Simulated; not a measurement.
NiS:

```
Ni S
1.0
     3.42500    0.00000    0.00000
    -1.71250    2.96614    0.00000
     0.00000    0.00000    5.34000
Ni S
2 2
Direct
  0.00000 0.00000 0.50000
  0.00000 0.00000 0.00000
  0.66667 0.33333 0.75000
  0.33333 0.66667 0.25000
```

Base run:

* Program: an electronic-structure code
* Functional: PBEsol
* Potentials or basis: built-in PAW
* Cutoff: 420 eV
* Density cutoff: 1680 eV
* k mesh: 9 × 9 × 5
* Occupations: fermi-dirac, width 0.05 eV
* Spin: collinear spin, ferromagnetic start
* Starting moments: [1.0, 1.0, 0.0, 0.0] μB
* Hubbard terms: Ni d U = 2 eV

Its results: pressure -3.1 GPa; net moment 0.00 μB per cell; site moments Ni +0.93, -0.93; S +0.00 μB.

Q: The run is repeated on the same cell with these changes: hubbard terms from Ni d U = 2 eV to Ni d U = 3 eV. What comes out?

A: Pressure -0.8 GPa; net moment 0.00 μB per cell; site moments Ni -1.06, +1.06; S +0.00 μB.

Caveats: the magnetic or orbital state may not be the lowest; the PAW data sets come from PBE, with cores solved anew for the run's functional, which leaves a small shift of forces and pressure.

Not every run made on this cell is shown here.

Of two timed runs behind this (PBEsol+U band structure; inputs of 4 atoms), the shorter needed 57 s of wall time and the longer 1.7 min, on 2 threads of Arm Neoverse V1. The hosts were shared with other jobs. The program was a development build.
